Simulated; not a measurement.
The system is LaTe2.

```
La Te
1.0
     4.55600    0.00000    0.00000
     0.00000    4.55600    0.00000
     0.00000    0.00000    9.17600
La Te
2 4
Direct
  0.00000 0.50000 0.72500
  0.50000 0.00000 0.27500
  0.00000 0.50000 0.36200
  0.50000 0.00000 0.63800
  0.50000 0.50000 0.00000
  0.00000 0.00000 0.00000
```

```yaml
Program: an electronic-structure code
Task: relaxation of cell and atoms
Functional: BLYP
Dispersion: D3(BJ)
Potentials_or_basis: built-in PAW
Cutoff: "420 eV (not typed: the program's choice for these potentials)"
k_mesh: 6 × 6 × 3
Occupations: fermi-dirac, width 0.05 eV
Spin: no spin polarisation
```

At the start: volume 31.74 Å³/atom.

Question: Where does the relaxation end?

Answer: It ends after 4 steps and the volume is 31.25 Å³/atom (-1.5 %); space group P4/nmm (No. 129, to 0.05 Å).

The path:
```csv
step,energy change (eV),largest force (eV/Å),volume (Å³)
1,0.0000,0.1987,190.47
2,-0.0085,0.1561,185.30
3,-0.0172,0.0068,187.52
4,-0.0168,0.0067,187.52
```

Final structure:
```cif
data_structure
_symmetry_space_group_name_H-M 'P 1'
_symmetry_Int_Tables_number 1
_cell_length_a 4.5287
_cell_length_b 4.5287
_cell_length_c 9.1431
_cell_angle_alpha 90.000
_cell_angle_beta 90.000
_cell_angle_gamma 90.000
_cell_volume 187.52
loop_
_atom_site_label
_atom_site_type_symbol
_atom_site_fract_x
_atom_site_fract_y
_atom_site_fract_z
_atom_site_occupancy
La1 La 0.00000 0.50000 0.72604 1
La2 La 0.50000 0.00000 0.27396 1
Te1 Te 0.00000 0.50000 0.36603 1
Te2 Te 0.50000 0.00000 0.63397 1
Te3 Te 0.50000 0.50000 0.00000 1
Te4 Te 0.00000 0.00000 0.00000 1
```

Caveat: the plane-wave basis is chosen anew once the cell has moved, so the energies of steps on either side of that aren't comparable; the PAW data sets come from PBE, with cores solved anew for the run's functional, which leaves a small shift of forces and pressure.

Cost: the BLYP+D3(BJ) cell relaxation behind this (6 atoms in its input) took 15 s on 2 threads of Intel Xeon 6975P-C (Granite Rapids), with a peak memory of 0.61 GiB. Command: `dft run input.yaml --threads 2 --pin off --max-ram 5632MiB --backend cpu --events-out ev --progress --plain --runs-dir out`. The host was shared, and the program was a development build.
